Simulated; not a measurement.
CsCaF3:

```
Cs Ca F
1.0
     4.52053    0.00000    0.00000
     0.00000    4.52053    0.00000
     0.00000    0.00000    4.52053
Cs Ca F
1 1 3
Direct
  0.00000 0.00000 0.00000
  0.50000 0.50000 0.50000
  0.50000 0.50000 0.00000
  0.50000 0.00000 0.50000
  0.00000 0.50000 0.50000
```

The cell comes from a database or a generator and needn't be the stable form of this composition.

Base run:

- Program: an electronic-structure code
- Functional: PBE0
- Potentials or basis: built-in PAW
- Cutoff: 420 eV (not typed: the program's choice for these potentials)
- k mesh: 4 × 4 × 4
- Occupations: fermi-dirac, width 0.05 eV
- Spin: no spin polarisation

Its results: band gap on the k mesh 9.98 eV, direct; pressure 0.8 GPa.

The run is repeated on the same cell with these changes: functional from PBE0 to HSE06. What comes out?

Band gap on the k mesh 9.22 eV, direct; pressure 0.9 GPa.

Caveats: spin-orbit coupling is left out, which moves the levels of the heavy elements; the PAW data sets come from PBE, with cores solved anew for the run's functional, which leaves a small shift of forces and pressure; the thresholds are loose for stress.

Wall time of the runs with 5 atoms in the input: HSE06 band structure, 32 s; PBE0 band structure, 53 s. They ran on one NVIDIA H100 GPU, with 2 threads of AMD EPYC 7R13 (Zen 3). Each time covers all that its run computed. The hosts were shared, so the times are rough. The program was a development build.
